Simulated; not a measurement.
**Calculated with an electronic-structure code: Na₂H₄Pt, relaxation**

The input file (plane waves):

```yaml
crystal:
  lattice:
    - [-2.655011, 2.655011, 3.425821]
    - [2.655011, -2.655011, 3.425821]
    - [2.655011, 2.655011, -3.425821]
  atoms:
    - { symbol: H, position: [0.214, 0.214, 0.428] }
    - { symbol: H, position: [0.214, 0.786, 0.0] }
    - { symbol: H, position: [0.786, 0.786, 0.572] }
    - { symbol: H, position: [0.786, 0.214, 0.0] }
    - { symbol: Pt, position: [0.0, 0.0, 0.0] }
    - { symbol: Na, position: [0.75, 0.25, 0.5] }
    - { symbol: Na, position: [0.25, 0.75, 0.5] }
  symmetry: { tolerance: 0.0003 }
kpoints:
  mp_grid: { grid: [5, 5, 5], shift: [0.5, 0.5, 0.5] }
magnetization:
  spin_polarized: false
scf:
  occupations: { method: methfessel_paxton, width: 0.0129 }
hamiltonian:
  pseudopotentials: { kind: paw }
  xc: r2scan
basis:
  ecutwfc: 420
output:
  forces: true
  stress: true
  eigenvalues: true
  write_density: true
  write_potential: true
  elf: true
  volumetric_format: npy
relax:
  max_steps: 40
  cell: {}
```

Launch command:

```bash
dft run input.yaml --threads 1 --pin off --max-ram 2560MiB --backend cpu --events-out ev --progress --plain --runs-dir out
```

Origin of the cell: a database entry, scaled a little.

Output (shortened):

```
Warning: basis.ecutwfc = 420 eV is below the records' recommended 500 eV, and the density's cutoff is lower with it unless basis.ecutrho_ratio is high enough to keep the records' density cuto […]
Pseudopotentials: kind: paw
Pseudopotential: H, paw, valence charge 1, recommended cutoff 500 eV (meta_gga), H.paw
Pseudopotential: Pt, paw, valence charge 18, recommended cutoff 500 eV (meta_gga), Pt.paw
Pseudopotential: Na, paw, valence charge 9, recommended cutoff 500 eV (meta_gga), Na.paw
Functional definition: r2SCAN
  exchange = r2scan_x(k0 = k0, k1 = k1, a1 = a1)
  correlation = r2scan_c
Crystal: 7 atoms, lattice volume = 96.596 Å³
Basis set: ecut = 420 eV, 1915 PW (Γ), exchange–correlation on 144×144×144 points (64 copies of the dense FFT grid, shifted against one another)
Bands: 27, of which v1, the nominal top of the filled ones, is band 20 counted from 1 (19 counted from 0)
[… 11 lines left out …]
Initial density: superposition of atomic densities (neutral atoms: chi_scale 0, normalization atom), corrected by the library's trained network
Functional: x = r2scan, c = r2scan; τ floored in thin density (d = 2e-4 eV/Å³)
SCF iter   1: F=—  HF=-15580.872980 eV  Δρ=7.50e-3  dr2=4.80e-2  dr2_τ=7.74e-2
SCF iter   2: F=—  HF=-15580.839111 eV  S|Δr|=    0.00e0  Δρ=4.45e-3  dr2=2.41e-2  dr2_τ=5.47e-3  defer=43
SCF iter   3: F=—  HF=-15580.834626 eV  S|Δr|=    0.00e0  Δρ=1.56e-3  dr2=1.65e-3  dr2_τ=3.52e-4  defer=43
SCF iter   4: F=—  HF=-15580.834650 eV  S|Δr|=    0.00e0  Δρ=5.31e-4  dr2=8.97e-5  dr2_τ=1.91e-5  defer=43
SCF iter   5: F=—  HF=-15580.834721 eV  S|Δr|=    0.00e0  Δρ=1.24e-4  dr2=4.24e-6  dr2_τ=1.02e-6  defer=43
SCF iter   6: F=-15580.834728 eV  HF=-15580.834728 eV  S|Δr|=    0.00e0  Δρ=9.44e-6  dr2=2.47e-8  dr2_τ=1.06e-8
relax step   1: F+E_penalty+E_count = -15580.834728 eV  Δ(F+E_penalty+E_count) = +0.000e0 eV  max|allowed force component| = 4.931e-1 eV/Å  Δτ_max = 0.0000 Å  P = +0.755 GPa  Ω = 96.596 Å³  ( […]
relax step   2: F+E_penalty+E_count = -15580.926817 eV  Δ(F+E_penalty+E_count) = -9.209e-2 eV  max|allowed force component| = 9.650e-2 eV/Å  Δτ_max = 0.0825 Å  P = -0.350 GPa  Ω = 89.478 Å³ […]
relax step   3: F+E_penalty+E_count = -15580.928973 eV  Δ(F+E_penalty+E_count) = -2.157e-3 eV  max|allowed force component| = 1.509e-2 eV/Å  Δτ_max = 0.0122 Å  P = -0.093 GPa  Ω = 90.039 Å³ […]
relax step   4: F+E_penalty+E_count = -15580.929088 eV  Δ(F+E_penalty+E_count) = -1.148e-4 eV  max|allowed force component| = 2.632e-4 eV/Å  Δτ_max = 0.0019 Å  P = -0.000 GPa  Ω = 89.991 Å³ […]
relax step   5: F+E_penalty+E_count = -15580.924420 eV  Δ(F+E_penalty+E_count) = +4.668e-3 eV  max|allowed force component| = 7.183e-4 eV/Å  Δτ_max = 0.0000 Å  P = -0.024 GPa  Ω = 89.991 Å³  stress off target by 3.32e-2 GPa […]
SCF 5 converged in 6 iterations: F = -15580.924420 eV  dr2 = 1.26e-11
basis re-selected at this cell: Δ(F+E_penalty+E_count) = +4.668e-3 eV, ΔP = -0.024 GPa vs the last step (what re-selecting the basis moved, of the pressure what is left beyond the Pulay corre […]
SCF converged after 6 iterations
Stability not checked: this state was not tested for a lower state beside it, because cold or Methfessel-Paxton smearing, or corrected tetrahedra, fill the levels in a way that the test cannot read (fill_not_monotonic; […]
Free energy (F): -15580.924420 eV
Harris-Foulkes:  -15580.924420 eV  (|F-HF|=2.91e-11)
Internal energy: -15580.924420 eV  (E = F + TS)
E sigma→0 (E₀):  -15580.924420 eV
Fermi energy:    4.029888 eV
--- Per-component energies (eV) ---
  E_band       = -907.588574
  E_kinetic    = 936.582793
  E_local      = -5651.975939  (includes V_loc(G=0)·N_el)
  E_nonlocal   = 436.932885
  E_hartree    = 2122.402886
  E_xc         = -361.946187
  E_vxc        = -502.618793  (∫ρ·V_xc dr)
  E_paw        = -10016.998408  (= ΣΔE_a)
  E_vpaw       = -406.116866  (= ΣTr[D̂ρ^β])
  E_aug_tail   = -0.005001  (compensation charges beyond the density's cutoff)
  E_vtau       = 34.806373  (kinetic-family band-sum trace: ∫τ·v_τ [+ j·A + Jᵃ·Aᵃ] dr)
  E_ewald      = -3045.633420
  E_core_change = -0.284029  (= ΣΔE_core)
  E_smearing   = -0.000000  (= −TS)
  Σ components = -15580.924420   (vs F -15580.924420, Δ=0.00e0)
--- Forces (eV/Å), atoms counted from 1 ---
  atom   1  H      0.000718     0.000718     0.000000
  atom   2  H     -0.000718     0.000718     0.000000
  atom   3  H     -0.000718    -0.000718     0.000000
  atom   4  H      0.000718    -0.000718    -0.000000
  atom   5  Pt    -0.000000     0.000000     0.000000
  atom   6  Na     0.000000     0.000000     0.000000
  atom   7  Na     0.000000     0.000000     0.000000
  max |Σ_I F_I| component: 1.52e-18 eV/Å
--- Stress (GPa, compression-positive) ---
       -0.020127       0.000000      -0.000000
        0.000000      -0.020127      -0.000000
        0.000000      -0.000000      -0.033186
  P = ⅓ Tr σ = -0.0245 GPa (-0.245 kbar)
--- Relaxed structure (4 steps of the walk, 4 accepted, 1 SCFs on fresh bases) ---
  F+E_penalty+E_count = -15580.924420 eV   max|allowed force component| = 7.183e-4 eV/Å   (the final SCF, on the basis selected at the relaxed cell)
  cell:  # Å, volume = 89.9907 Å³
    - [-2.604886, 2.604886, 3.315585]
    - [2.604886, -2.604886, 3.315585]
    - [2.604886, 2.604886, -3.315585]
  atoms:
    - { symbol: H, position: [0.223115, 0.223115, 0.446230] }
    - { symbol: H, position: [0.223115, 0.776885, 0.0] }
    - { symbol: H, position: [0.776885, 0.776885, 0.553770] }
    - { symbol: H, position: [0.776885, 0.223115, 0.0] }
    - { symbol: Pt, position: [0.0, 5.075e-19, 4.725e-19] }
    - { symbol: Na, position: [0.75, 0.25, 0.5] }
    - { symbol: Na, position: [0.25, 0.75, 0.5] }
```

Caveats: no spin-orbit coupling, though heavy elements are present; the cutoff lies below the datasets' advice; the relaxation held the start's symmetry, so the end may be a saddle point.

It ran for 31 s on 1 thread of Arm Neoverse V1, with other jobs on the host, peak memory 0.56 GiB, from the program's own first density.
